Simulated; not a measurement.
## Band structure of BiSe

```
Bi Se
1.0
     0.00000    2.99500    2.99500
     2.99500    0.00000    2.99500
     2.99500    2.99500    0.00000
Bi Se
1 1
Direct
  0.00000 0.00000 0.00000
  0.50000 0.50000 0.50000
```

Atoms are numbered in the order listed.

Conventional cell: a = 5.990 Å, b = 5.990 Å, c = 5.990 Å, α = 90.00°, β = 90.00°, γ = 90.00°. Bi (atom 1) is surrounded by 6 Se at 3.00 Å. Around Se (atom 2) lie 6 Bi at 3.00 Å.

The cell is COD entry 9008603, as deposited and not checked against the literature; nothing was relaxed.

Spin–orbit coupling is left out, though it moves levels of the heavy atoms by tenths of an eV or more.

Theory: DFT, PBEsol, all-electron LAPW, scalar-relativistic.

Settings: a Γ-centred 8×8×8 k mesh, Fermi–Dirac smearing of 0.01 eV, basis error target 1 meV/atom, no spin polarisation.

Points in fractions of the reciprocal vectors of this cell: Γ (0, 0, 0), X (0.5, 0, 0.5), U (0.625, 0.25, 0.625), K (0.375, 0.375, 0.75), L (0.5, 0.5, 0.5), W (0.5, 0.25, 0.75). The path joins them by straight lines in the order Γ–X–U–K–Γ–L–W–X; legs that retrace an earlier one aren't tabulated. Energies are in eV from the Fermi level.

Problem. Is there a gap?

Solution. none: with an odd electron count and no spin polarisation the bands can't all be full, a metal in this set-up (spin order or a larger cell could open a gap).

Problem. List the levels between -20 and 5 eV at the symmetry points.

Solution. 
Γ: -15.35, -8.68, -3.12 (×3), 2.81 (×3)
X: -13.53, -10.36, -6.61, -4.70 (×2), 2.29, 4.05 (×2), 4.92
U: -13.41, -11.04, -6.18, -4.15, -3.99, 2.01, 2.34, 4.30, 4.35
K: -13.41, -11.04, -6.18, -4.15, -3.99, 2.01, 2.34, 4.30, 4.35
L: -13.72, -11.69, -2.58 (×2), -1.55, -1.37, -0.34 (×2)
W: -13.34, -11.06, -5.81 (×2), -2.02, -0.07, 3.81 (×2)

Timing: the run behind this (2 atoms in its input) took 31 s on one thread of Arm Neoverse V1, with a peak memory of 0.31 GiB. The command was `dft run input.yaml --threads 1 --pin off --max-ram 3072MiB --backend cpu --events-out ev --progress --plain --runs-dir out`. The host was shared with other jobs. The program was a development build.
